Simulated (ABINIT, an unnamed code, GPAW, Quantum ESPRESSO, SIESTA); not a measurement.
TiPd: 5 runs at one level of theory

```
Pd Ti
1.0
     3.18000    0.00000    0.00000
     0.00000    3.18000    0.00000
     0.00000    0.00000    3.18000
Pd Ti
1 1
Direct
  0.00000 0.00000 0.00000
  0.50000 0.50000 0.50000
```

Alike in all runs: task single point; functional PBEsol; k mesh 8 × 8 × 8; occupations fermi-dirac, width 0.05 eV; no spin polarisation; no spin-orbit coupling. Pressure is positive in compression and, in plane waves, holds the error of the finite cutoff.

| program and potentials | plane-wave cutoff (eV) | notes | band gap (eV) | pressure (GPa) |
| --- | --- | --- | --- | --- |
| SIESTA, files PseudoDojo sr-pbesol-0.4.1-standard, DZP (energy shift 0.003 Ry; two zetas on semicore shells) | - | atomic basis; 15 valence electrons an atom on average | no gap | -6.76 |
| ABINIT, PseudoDojo NC SR PBEsol v0.4.1 standard | 1143 | 15 valence electrons an atom on average | no gap | -6.91 |
| GPAW, PAW data sets generated for this functional | 600 | 14 valence electrons an atom on average | no gap | -6.81 |
| Quantum ESPRESSO, GBRV 1.5 PBEsol | 612 | 14 valence electrons an atom on average | no gap | -6.97 |
| unnamed code, all-electron LAPW, scalar-relativistic | - | - | no gap | -6.87 |

None finds a gap. The pressure spans -6.97 (Quantum ESPRESSO, GBRV 1.5 PBEsol) to -6.76 GPa (SIESTA, files PseudoDojo sr-pbesol-0.4.1-standard, DZP (energy shift 0.003 Ry; two zetas on semicore shells)), with all-electron results at -6.87. Rows in atomic bases carry the error of their basis and grid, which can be large.

The functional is the same throughout but for its coding, so the spread measures potentials, basis and numerics; runs on potential files found faulty are left out.

Wall time of the runs with 2 atoms in the input: PBEsol single point in the unnamed code, 18 s on one thread. They ran on various Arm Neoverse and Intel Xeon processors. The hosts were shared with other jobs. The unnamed code was a development build. Quantum ESPRESSO was version 7.5.
